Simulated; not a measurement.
ZrSe2 (started from an entry of an open crystallographic database), relaxed with r2SCAN+rVV10 in a PAW code. It is trigonal, P-3m1 (No. 164); conventional cell a = 3.789 Å, c = 6.181 Å, 25.62 Å³ an atom. Zr is surrounded by 6 Se at 2.69 Å; Se is surrounded by 3 Zr at 2.69 Å.

The axes x, y and z are those of this cell:
```
Zr Se
1.0
     3.78939    0.00000    0.00000
    -1.89469    3.28170    0.00000
     0.00000    0.00000    6.18068
Zr Se
1 2
Direct
  0.00000 0.00000 0.00000
  0.33333 0.66667 0.25375
  0.66667 0.33333 0.74625
```

Unstrained: PBE gives an indirect gap of 0.308 eV, from k = (-0.042, 0.005, 0) to L; the least direct gap is 1.051 eV at Γ. The r2SCAN gap is indirect, 0.610 eV (k = (-0.042, 0.005, 0) to L), below the direct gap of 1.347 eV at Γ. With HSE06 the valence top lies at k = (-0.042, 0.005, 0) and the conduction bottom at L, 0.956 eV higher; the smallest vertical gap, at Γ, is 1.792 eV. Meshes: PBE 12×12×4, r2SCAN 12×12×4, HSE06 6×6×4. Strains are changes of length per length. After each strain the atoms were relaxed again with r2SCAN+rVV10 within the symmetry that the strain leaves, so tilts or polar shifts that break it weren't tested; points keep the names that they have in the unstrained zone. No spin polarisation and no zero-point or thermal motion.

Task: Apply uniaxial +4.52 % along z, other directions held. How far does the gap move, against the unstrained cell?

Result: PBE: the gap goes from 0.308 to 0.370 eV (+0.062 eV); the edges go from (-0.042, 0.005, 0) → L to Γ → L. r2SCAN: the gap goes from 0.610 to 0.686 eV (+0.076 eV); the edges go from (-0.042, 0.005, 0) → L to Γ → L. HSE06: the gap goes from 0.956 to 1.024 eV (+0.068 eV); the edges go from (-0.042, 0.005, 0) → L to Γ → L.

Task: Estimate what uniaxial +2.54 % along y, other directions held does to the gap.

Result: PBE: the gap goes from 0.308 to 0.338 eV (+0.030 eV); the edges go from (-0.042, 0.005, 0) → L to Γ–K (0.08) → L. r2SCAN: the gap goes from 0.610 to 0.636 eV (+0.026 eV); the edges go from (-0.042, 0.005, 0) → L to Γ–K (0.08) → L. HSE06: the gap goes from 0.956 to 0.990 eV (+0.034 eV); the edges go from (-0.042, 0.005, 0) → L to Γ–K (0.08) → L.

The runs are scalar-relativistic, without spin-orbit coupling.

Where an edge lies off the special points, it is a point of the mesh or the k point where a search put PBE's edge or least direct gap, reused for the other functionals, whose own edges may lie a little apart.

Coordinates of k points refer to the reciprocal vectors of the primitive cell of the runs.

The meshes of the hybrids are coarse, so their gaps aren't converged to the digits shown.

Wall time of the runs with 3 atoms in the input: PBE single point (3 runs), 1.9 to 5.9 s each; r2SCAN single point (3 runs), 3.1 to 12 s each; HSE06 single point (3 runs), 60 s to 1.7 min each. They ran on 4 threads of Arm Neoverse V1 or Intel Xeon Platinum 8488C (Sapphire Rapids). Launch command: `dft run input.yaml --threads 4 --pin off --max-ram 5529MiB --backend cpu --events-out ev --progress --plain --runs-dir out`. The times give a sense of scale, and aren't a controlled comparison. The hosts were shared, so the times are rough. The program was a development build.
